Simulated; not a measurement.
Theory: DFT PBE, scalar-relativistic, plane waves, PAW. All cells share a 420 eV cutoff and Γ-centred k meshes spaced at most 0.3 Å⁻¹ (0.19 for metals, 2π included).

All energies are static (0 K, no zero-point motion). Only the structures computed here compete, so a lower one can exist. For metals, differences of a few meV/atom aren't resolved. Spin–orbit coupling is left out. No run is spin-polarised.

6 distinct structures were compared, and only named types are asked about.

Q: Which is lower for BiTe, the zinc blende or the nickel arsenide (Bi on Ni sites) structure, and by how much?

A: The nickel arsenide (Bi on Ni sites) structure, by 193 meV/atom. It takes 35.5 Å³/atom against 47.2.

Q: Which is lower for BiTe, the zinc blende or the rock salt structure, and by how much?

A: The rock salt structure, by 244 meV/atom. It takes 34.4 Å³/atom against 47.2.

Q: Which is lower for BiTe, the rock salt or the nickel arsenide (Bi on Ni sites) structure, and by how much?

A: The rock salt structure, by 50 meV/atom. It takes 34.4 Å³/atom against 35.5.

Time and hardware: 13 of the runs behind this (PBE cell relaxation; inputs of 2 to 12 atoms) needed 4.2 s to 2.8 min of wall time each (median 49 s), on 1 to 4 threads of various AMD EPYC, Arm Neoverse and Intel Xeon processors (where recorded). Some hosts were shared, so the times are rough. The program was a development build.
